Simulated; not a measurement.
# BaMg2P2: energy along a strain

BaMg2P2, P-3m1, a = 4.374 Å, c = 7.627 Å (as given, not relaxed at this level: -3.0 GPa, forces to 0.17 eV/Å). The structure is a Materials Project entry; whether it is the stable form wasn't checked. The program: LDA, PAW, 420 eV, Γ-centred 9×9×4 mesh on 5 atoms, Gaussian smearing 0.05 eV; no spin polarisation. Cell vectors (Å): 4.374 0.000 0.000; -2.187 3.788 0.000; 0.000 0.000 7.627. The cell is strained by x per cent times the pattern (1 1 0 0 0 0) in the order xx yy zz yz xz xy (engineering shears), with fractional coordinates held. y is the free energy over the start, V0 = 25.276 Å³/atom.

```
x (%) y (meV/atom)
-2.00             ?
-1.50         -9.10
-1.00         -7.05
 0.00          0.00
 0.50          4.92
 1.50         17.37
 2.00         24.82
```

Fit y = c1 x + c2 x² + c3 x³ to the other rows, get the stiffness along the pattern, and predict the missing energy.

Least squares on the rows shown. y = 8.9371 x + 1.8376 x² − 0.050566 x³. The clamped-ion stiffness p·C·p = 2 × 18.38 eV × 160.2 / 25.276 Å³ = 233 GPa (second derivative at the start, which stands under stress). At x = -2.00 the fit asked for gives -10.12 meV/atom. The run gave -10.12 meV/atom, the same to the digits shown.

Time and hardware: 7 of the runs behind this (LDA single point; inputs of 5 atoms) needed 6.4 to 7.3 s of wall time each (median 7 s), on one thread (processor not recorded). The program was a development build.
